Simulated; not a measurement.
ZrPbO3:

```
Pb Zr O
1.0
     4.20893    0.00000    0.00000
     0.00000    4.20893    0.00000
     0.00000    0.00000    4.20893
Pb Zr O
1 1 3
Direct
  0.50000 0.50000 0.50000
  0.00000 0.00000 0.00000
  0.00000 0.50000 0.00000
  0.00000 0.00000 0.50000
  0.50000 0.00000 0.00000
```

The cell is a database's computed one.

Base run:

```yaml
Program: an electronic-structure code
Functional: r2SCAN
Potentials_or_basis: built-in PAW
Cutoff: "500 eV (not typed: the program's choice for these potentials)"
k_mesh: 6 × 6 × 6
Occupations: fermi-dirac, width 0.05 eV
Spin: no spin polarisation
```

Its results: band gap on the k mesh 2.73 eV, indirect (least direct gap 2.86 eV); pressure -5.6 GPa.

Problem. The run is repeated on the same cell with these changes: functional from r2SCAN to PBE0; cutoff from 500 eV (not typed: the program's choice for these potentials) to 420 eV (not typed: the program's choice for these potentials); k mesh from 6 × 6 × 6 to 4 × 4 × 4. What comes out?

Solution. Band gap on the k mesh 4.14 eV, direct; pressure -6.8 GPa.

Several settings changed at once, so the effect can't be laid on one alone.

Caveats: spin-orbit coupling is left out, which as a rule narrows the gap of such compounds by several tenths of an eV; the PAW data sets come from PBE, with cores solved anew for the run's functional, which leaves a small shift of forces and pressure; the thresholds are loose for stress (some runs).

Wall time of the runs with 5 atoms in the input: r2SCAN band structure, 13 s on one thread of Intel Xeon at 2.3 GHz; PBE0 single point, 3.3 min on 2 threads of Intel Xeon at 2.5 GHz (Skylake/Cascade Lake). Launch command of the longer: `dft run input.yaml --threads 2 --pin off --max-ram 5632MiB --backend cpu --events-out ev --progress --plain --runs-dir out`. Each time covers all that its run computed. The hosts were shared, and the program was a development build.
